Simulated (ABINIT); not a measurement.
GdMg, 2 atoms in the cell. Symmetry: Pm-3m, No. 221, cubic system. Conventional cell: a = 3.824 Å, b = 3.824 Å, c = 3.824 Å, α = 90.00°, β = 90.00°, γ = 90.00°. Gd (site symmetry m-3m) is surrounded by 8 Mg at 3.31 Å. Mg (site symmetry m-3m) is surrounded by 8 Gd at 3.31 Å. 

```yaml
Program: ABINIT 10.8.3 (patched build)
Task: single point
Functional: PBEsol
Potentials_or_basis: unnamed-code PAW PBE default generated set, frozen core
Cutoff: 419 eV
k_mesh: 5 × 5 × 5
Occupations: fermi-dirac, width 0.05 eV
Spin: collinear spin, ferromagnetic start
Starting_moments: "[7.0, 0.0] μB"
Hubbard_terms: Gd f U = 4 eV, J = 0.5 eV
Double_counting_usepawu: 1
Fine-grid_cutoff: 838.111 eV
```

Potentials or basis: unnamed-code PAW PBE default generated set, frozen core.

Launch:

```sh
$ abinit run.abi > log 2>&1
```

Hardware: 1 thread of Arm Neoverse V1, with other jobs on the host.

**Question.** Estimate the wall time of this run.

**Answer.** Wall time 4.4 min on 1 thread of Arm Neoverse V1 (shared host), peak memory 0.37 GiB. Counts: scf iterations 37, mpi ranks 1, k points 10, bands 23, plane waves 1097.
